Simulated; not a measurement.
# LiO (P4/mmm): notebook

Runs on LiO. Level: PBE. Tasks: single point.

Everything below comes from runs of the program. Logs are shortened: lines on timing, memory, paths and dates and some standing lists are left out, and cuts for length are marked.

**1. The structure**

Symmetry: P4/mmm, No. 123, tetragonal system. Conventional cell: a = 2.672 Å, b = 2.672 Å, c = 2.132 Å, α = 90.00°, β = 90.00°, γ = 90.00°. O (site symmetry 4/mmm) has 2 O at 2.13 Å and 8 Li at 2.17 Å as nearest neighbours. Li (site symmetry 4/mmm) has 2 Li at 2.13 Å and 8 O at 2.17 Å as nearest neighbours.

The cell comes from a database or a generator and needn't be the stable form of this composition.

**2. Single point, PBE, 7.30 Å³/atom**

File input.yaml:

```yaml
crystal:
  lattice:
    - [2.671606, 0.0, 0.0]
    - [0.0, 2.671606, 0.0]
    - [0.0, 0.0, 2.04660672]
  atoms:
    - { symbol: O, position: [0.5, 0.5, 0.5] }
    - { symbol: Li, position: [0.0, 0.0, 0.0] }
hamiltonian:
  xc: pbe
  pseudopotentials: { kind: paw }
kpoints:
  mp_grid: { grid: [8, 8, 11] }
scf:
  occupations: { method: fermi_dirac, width: 0.05 }
output:
  forces: true
  stress: true
  eigenvalues: true
```

Potentials or basis: built-in PAW.

The run is started by

```console
dft run input.yaml --threads 2 --pin off --max-ram 5632MiB --backend cpu --events-out ev --progress --plain --runs-dir out
```

The log of the run:

```text
Warning: RAYON_NUM_THREADS=2 ignored (pool sized by the plan → 2); use --threads N
Engine: dft, x86_64-unknown-linux-gnu
Pseudopotentials: kind: paw
Pseudopotential: O, paw, valence charge 6, recommended cutoff 420 eV (normal), O.paw
Pseudopotential: Li, paw, valence charge 3, recommended cutoff 420 eV (normal), Li.paw
Functional definition: PBE
  parameter kappa = 0.804
  parameter beta = 0.06672455060314922
  exchange = pbe_x(kappa = kappa, mu = beta*pi^2/3)
  correlation = pbe_c(beta = beta)
Crystal: 2 atoms, lattice volume = 14.608 Å³
Basis set: ecut = 420 eV, 299 PW (Γ), exchange–correlation on 36×36×30 points (8 copies of the dense FFT grid, shifted against one another)
Bands: 9, of which v1, the nominal top of the filled ones, is band 5 counted from 1 (4 counted from 0)
Symmetry: 16 space group operations
Space group: P4/mmm (ITA 123), of the structure as read, at distance tolerance 2.4e-5 Å
k-points: 90 of 704
Non-local potential: O, projectors of the file, l = 0: 2, l = 1: 2, l = 2: 1
Non-local potential: Li, projectors of the file, l = 0: 3, l = 1: 2, l = 2: 1
PAW form: soft (Blöchl's): semilocal exchange-correlation on the pseudo side does not see the compensation charge
PAW one-centre angular grid: O, 110 points (default); XC on 64 Gauss nodes
PAW one-centre angular grid: Li, 110 points (default); XC on 64 Gauss nodes
Initial density: superposition of atomic densities (neutral atoms: chi_scale 0, normalization atom), corrected by the library's trained network
Initial wavefunctions: pseudopotential atomic-orbital guess
Functional: x = pbe(κ = 0.804, μ = 0.2195149727645171), c = pbe(β = 0.06672455060314922)
SCF iter   1: F=—  HF=-771.654253 eV  |F-HF|=—  |Δ(HF+E_count)|=         —  Δρ=1.71e-2  dr2=1.00e-2  ethr=1.77e-3  ⟨swp⟩=5.4  Hψ=4992  notcnv=0
preconditioner: auto → none  [metal: Δε(μ)=0.014 eV  Ē_g=20.485 eV  σ=0.050 eV  W_gap=0.07  n_scr=4 (ndim 8)  ℏωp=25.7 eV  f_vac=0.000  D(μ)=1.20/eV (n_scr^D=10)  sad-step TF]
SCF iter   2: F=—  HF=-771.652084 eV  |F-HF|=—  |Δ(HF+E_count)|=   2.17e-3  Δρ=6.55e-3  dr2=1.69e-3  ethr=1.11e-4  ⟨swp⟩=1.0  Hψ=1532  notcnv=0  defer=2
SCF iter   3: F=—  HF=-771.651787 eV  |F-HF|=—  |Δ(HF+E_count)|=   2.97e-4  Δρ=1.52e-3  dr2=2.23e-4  ethr=1.87e-5  ⟨swp⟩=2.0  Hψ=1093  notcnv=0  defer=4
SCF iter   4: F=—  HF=-771.651716 eV  |F-HF|=—  |Δ(HF+E_count)|=   7.10e-5  Δρ=3.58e-4  dr2=6.00e-6  ethr=2.48e-6  ⟨swp⟩=2.3  Hψ=1028  notcnv=0  defer=2
SCF iter   5: F=—  HF=-771.651624 eV  |F-HF|=—  |Δ(HF+E_count)|=   9.20e-5  Δρ=1.67e-4  dr2=3.35e-6  ethr=6.66e-8  ⟨swp⟩=2.1  Hψ=1084  notcnv=0  defer=2
SCF iter   6: F=—  HF=-771.651623 eV  |F-HF|=—  |Δ(HF+E_count)|=   1.01e-6  Δρ=4.23e-5  dr2=2.24e-7  ethr=3.72e-8  ⟨swp⟩=1.8  Hψ=958  notcnv=0  defer=2
SCF iter   7: F=-771.651623 eV  HF=-771.651623 eV  |F-HF|=1.15e-9  |Δ(HF+E_count)|=   6.39e-8  Δρ=3.50e-6  dr2=1.63e-9  ethr=1.11e-9  ⟨swp⟩=5.1  Hψ=3273  notcnv=0
SCF 1 converged in 7 iterations: F = -771.651623 eV  dr2 = 1.63e-9
SCF converged after 7 iterations
Free energy (F): -771.651623 eV
Harris-Foulkes:  -771.651623 eV  (|F-HF|=1.15e-9)
Internal energy: -771.641601 eV  (E = F + TS)
E sigma→0 (E₀):  -771.646612 eV
Entropy (-TS):   -0.010022 eV (-5.011 meV/atom)
Fermi energy:    5.097100 eV
--- Per-component energies (eV) ---
  E_band       = -88.685771
  E_kinetic    = 195.682704
  E_local      = -379.508968  (includes V_loc(G=0)·N_el)
  E_nonlocal   = 15.262811
  E_hartree    = 117.766793
  E_xc         = -84.858371
  E_vxc        = -108.416240  (∫ρ·V_xc dr)
  E_paw        = -178.123874  (= ΣΔE_a)
  E_vpaw       = -47.242665  (= ΣTr[D̂ρ^β])
  E_aug_tail   = 0.002289  (compensation charges beyond the density's cutoff)
  E_ewald      = -457.864984
  E_smearing   = -0.010022  (= −TS)
  E_closure    = -0.000000  (closes the sum)
  Σ components = -771.651623   (vs F -771.651623, Δ=0.00e0)
--- Forces (eV/Å), atoms counted from 1 ---
  atom   1  O      0.00000000    -0.00000000    -0.00000000
  atom   2  Li     0.00000000     0.00000000     0.00000000
  max |Σ_I F_I| component: 1.10e-29 eV/Å
--- Stress (GPa, compression-positive) ---
        1.054149       0.000000       0.000000
        0.000000       1.054149       0.000000
        0.000000       0.000000       5.771116
  P = ⅓ Tr σ = 2.6265 GPa (26.265 kbar)
--- Band table (eV; the first three rows and the last of 90) ---
  k-point 0: bands = ["-38.9781", "-13.6867", "3.4173", "3.4173", "7.4964", "13.6652", "19.4836", "23.8473", "23.8473"]
  k-point 1: bands = ["-38.9555", "-13.5180", "3.5485", "3.5485", "6.7529", "13.7284", "19.7775", "23.9186", "23.9186"]
  k-point 2: bands = ["-38.8945", "-13.0303", "3.9137", "3.9137", "4.9137", "13.8195", "20.6588", "24.0723", "24.0723"]
  k-point 89: bands = ["-38.6463", "-9.5962", "0.5186", "3.2448", "3.2448", "14.0318", "15.8981", "15.8981", "29.4260"]
```

Wall time 1.4 s (2 threads of Intel Xeon Platinum 8175M at 2.50GHz (Skylake/Cascade Lake), shared host); peak memory 0.33 GiB.

What came out:

```yaml
Free_energy: -771.6516 eV
Pressure: 2.6 GPa
Band_gap_on_the_k_mesh: none (metal or under the smearing width)
```

Caveat: the pressure holds a Pulay correction of +0.8 GPa for the finite cutoff; an odd number of electrons without spin polarisation forces a metal; a magnetic or distorted state may lie lower.

**3. Single point, PBE, 7.46 Å³/atom**

input.yaml: that of step 2 with these lines changed.

```diff
@@ -4,3 +4,3 @@
     - [0.0, 2.671606, 0.0]
-    - [0.0, 0.0, 2.04660672]
+    - [0.0, 0.0, 2.08924436]
   atoms:
```

Potentials or basis: built-in PAW.

The run is started by

```console
dft run input.yaml --threads 2 --pin off --max-ram 5632MiB --backend cpu --events-out ev --progress --plain --runs-dir out
```

Run time: 1.4 s. Hardware: 2 threads of Intel Xeon Platinum 8175M at 2.50GHz (Skylake/Cascade Lake), shared host; peak memory 0.32 GiB.

The run converged. Its results:

```yaml
Free_energy: -771.6595 eV
Pressure: 0.8 GPa
Band_gap_on_the_k_mesh: none (metal or under the smearing width)
```

Caveat: the pressure holds a Pulay correction of +0.8 GPa for the finite cutoff; an odd number of electrons without spin polarisation forces a metal; a magnetic or distorted state may lie lower.
